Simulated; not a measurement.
Runs of the program on CuO. Symmetry: P4/mmm, No. 123, tetragonal system. The conventional cell has a = 4.161 Å, b = 4.161 Å, c = 3.888 Å, α = 90.00°, β = 90.00°, γ = 90.00°. Cu (site symmetry mmm) is surrounded by 4 O at 1.94 to 2.08 Å. Cu (site symmetry 4/mmm) has 6 O at 1.94 to 2.08 Å as nearest neighbours. O (site symmetry 4/mmm) has 6 Cu at 1.94 to 2.08 Å as nearest neighbours. O (site symmetry mmm) has 4 Cu at 1.94 to 2.08 Å as nearest neighbours. Measurements of this composition are mostly on another form, of space group No. 15.

| task | level | potentials or basis | U | k mesh | cutoff (eV) | points for each segment of the path | hubbard projectors | double counting | gap on the mesh (eV) | pressure (GPa) |
| --- | --- | --- | --- | --- | --- | --- | --- | --- | --- | --- |
| band structure | PBEsol+U | built-in PAW | Cu d U = 4.5 eV | 7 × 7 × 7 | 420 | 14 | ortho-atomic (the default) | fll (the default) | none | -3.0 |
| band structure | PBE | PseudoDojo standard (PBE files) | - | 7 × 7 × 7 | 1252 | 14 | - | - | none | (a) |
| single point | PBE | built-in PAW | - | 5 × 5 × 5 | 420 | - | - | - | none | 1.9 |
| band structure | PBE | built-in PAW | - | 7 × 7 × 7 | 420 | 14 | - | - | none | 1.8 |
| band structure | r2SCAN | built-in PAW | - | 7 × 7 × 7 | 500 | 14 | - | - | none | (b) |

Alike in all rows: no spin polarisation; cell as given; smearing fermi-dirac 0.05 eV.

Question: Fill in the values left out.

Answer: (a) 1.6; (b) -4.8.

Caveats: an odd number of electrons without spin polarisation forces a metal; a magnetic or distorted state may lie lower; the run has no spin polarisation; semilocal functionals often make such compounds metallic where correlation or magnetic order opens a gap, which also shifts bond lengths (some runs); the PAW data sets come from PBE, with cores solved anew for the run's functional, which leaves a small shift of forces and pressure (some runs); U without spin polarisation on a metal has little footing (some runs).

A gap of «none» marks a metal or a gap under the smearing width.

Wall time of the runs with 6 atoms in the input: PBE single point, 2 s; PBEsol+U band structure, 14 s; r2SCAN band structure, 21 s; PBE band structure (2 runs), 14 to 38 s each. They ran on 2 threads of Arm Neoverse V1. Launch command: `dft run input.yaml --threads 2 --pin off --max-ram 5632MiB --backend cpu --events-out ev --progress --plain --runs-dir out`. This isn't a like-for-like benchmark. The hosts were shared, so the times are rough. The program was a development build.
